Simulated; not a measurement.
The system is MnPd3.

```
Pd Mn
1.0
     1.42309    0.82162    8.77331
    -1.42309    0.82162    8.77331
     0.00000   -1.64324    8.77331
Pd Mn
3 1
Direct
  0.74482 0.74482 0.74482
  0.50000 0.50000 0.50000
  0.25518 0.25518 0.25518
  0.00000 0.00000 0.00000
```

The cell comes from a database or a generator and needn't be the stable form of this composition.

Program: an electronic-structure code. Alike in all runs: potentials or basis all-electron LAPW, scalar-relativistic; spin collinear, ferromagnetic start; cell as given; k mesh 11 × 11 × 11; smearing fermi-dirac 0.05 eV.

Order these runs on this cell by their pressure, lowest first.
A. level PBEsol; cutoff (eV) 280; basis error allowed 0.001 eV/atom
B. level LDA; cutoff (eV) 259; basis error allowed 0.002 eV/atom
C. level r2SCAN; cutoff (eV) 259; basis error allowed 0.002 eV/atom

B (-15.0 GPa), A (-9.2 GPa), C (-3.1 GPa).

Not every run made on this cell is shown here.

Timing: 3 timed runs behind this (inputs of 4 atoms) took 2 to 2.8 min of wall time each, on 4 threads of Arm Neoverse V1 or Arm Neoverse V2. The hosts were shared, so the times are rough. The program was a development build.
